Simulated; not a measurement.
# Energy landscape near a LiMg structure

Theory: DFT PBEsol, scalar-relativistic, plane waves, PAW.

Settings: cutoff 420 eV, Γ-centred mesh 14×14×4 on the computed 4-atom cell, Gaussian smearing of 0.10 eV; no spin polarisation.

Reference cell:

```yaml
crystal:
  lattice:
    - [3.13622, 0.00000, 0.00000]
    - [-1.56811, 2.71605, 0.00000]
    - [0.00000, 0.00000, 10.11723]
  atoms:
    - { symbol: Li, position: [0.66667, 0.33333, 0.62439] }
    - { symbol: Li, position: [0.33333, 0.66667, 0.37561] }
    - { symbol: Mg, position: [0.33333, 0.66667, 0.87078] }
    - { symbol: Mg, position: [0.66667, 0.33333, 0.12922] }
```

Each variant moves atoms of this cell by the vectors given, if any (Å), and then applies a symmetric strain (tensor components, Cartesian axes). The reference cell isn't relaxed at this level. Energies are per atom at zero smearing, counted from the lowest variant. Pressure is positive in compression.

1. strain (xx yy zz yz xz xy, %) 4.55 2.91 3.37 1.16 -2.00 -1.42; moves: Li1 (-0.067, -0.008, -0.116); Li2 (0.027, -0.062, 0.116); Mg3 (-0.054, 0.078, -0.134); Mg4 (0.094, -0.008, 0.134)
2. strain (xx yy zz yz xz xy, %) 2.44 2.50 2.08 1.00 0.56 0.88; moves: Li1 (-0.029, 0.054, -0.017); Li2 (-0.122, -0.004, 0.004); Mg3 (0.104, 0.019, -0.031); Mg4 (0.048, -0.069, 0.044)
3. strain (xx yy zz yz xz xy, %) -3.30 -2.33 -1.58 -1.16 2.00 0.84; moves: Li1 (-0.025, -0.162, 0.082); Li2 (-0.128, -0.103, -0.082); Mg3 (0.058, 0.143, 0.260); Mg4 (0.095, 0.122, -0.260)
4. strain (xx yy zz yz xz xy, %) -3.70 -2.45 1.52 2.31 -4.00 1.08; moves: Li1 (-0.096, 0.056, -0.008); Li2 (-0.020, 0.011, 0.329); Mg3 (0.111, -0.064, 0.014); Mg4 (0.005, -0.003, -0.335)

```tsv
result	ΔE (meV/atom)	P (GPa)	largest force (eV/Å)
A	0.0	-1.82	0.15
B	101.5	4.64	1.82
C	82.1	2.98	1.24
D	28.0	-2.56	0.24
```

Task: Which variant gave which result?

Result: A is 2, B is 3, C is 4, D is 1. The pressure falls as the cell grows: from the smallest volume to the largest the variants are 3, 4, 2, 1.

Run times: 4 timed runs behind this (PBEsol single point; inputs of 4 atoms) took 19 to 28 s of wall time each, on one thread (processor not recorded). Launch command: `dft run input.yaml --threads 1 --pin off --max-ram 1331MiB --backend cpu --events-out ev --progress --plain --runs-dir out`. The program was a development build.
